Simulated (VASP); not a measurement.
Set up this calculation in VASP 6.6.1, as the native input.

- Task: single point
- Functional: PBEsol
- Potentials or basis: VASP PAW PBE potentials, release 64 (Te, Pd)
- Cutoff: 520 eV
- k mesh: 18 × 18 × 10
- Occupations: gaussian, width 0.03 eV
- Spin: no spin polarisation
- Dipole correction: no
- Further INCAR settings: ALGO = Fast; EDIFF = 1e-07; NBANDS = 24

The structure of TePd (w002) lies in POSCAR:

```
TePd
1.0
    4.1575217336      0.0000000000      0.0000000000
   -2.0787608668      3.6005194381      0.0000000000
    0.0000000000      0.0000000000      5.6171971927
Te Pd
2 2
Direct
    0.3333333333      0.6666666667      0.2500000000
    0.6666666667      0.3333333333      0.7500000000
    0.0000000000      0.0000000000      0.0000000000
    0.0000000000      0.0000000000      0.5000000000
```

One way to write it, as run:

INCAR

```
SYSTEM = TePd
ALGO = Fast
EDIFF = 1E-7
ENCUT = 520
GGA = PS
ISIF = 2
ISMEAR = 0
LASPH = .TRUE.
LCHARG = .FALSE.
LREAL = .FALSE.
LWAVE = .FALSE.
NBANDS = 24
NELM = 100
PREC = Accurate
SIGMA = 0.03
```

KPOINTS

```
k-points
0
G
  18 18 10
  0 0 0
```

Potentials or basis: VASP PAW PBE potentials, release 64 (Te, Pd).

The run is started by

```console
$ cat potpaw_PBE.64/Te/POTCAR potpaw_PBE.64/Pd/POTCAR > POTCAR
$ mpirun -np 1 vasp_std > vasp.out
```

Results of the run:

```
Pressure               : 0.0 GPa
Band gap on the k mesh : none (metal or under the smearing width)
```

Caveat: the PAW data sets were made with another functional, which shifts forces and pressure a little.

Run time: 6.9 min on 1 thread of AMD EPYC 7R13 Processor (Zen 3), on a shared host, peak memory 0.47 GiB.
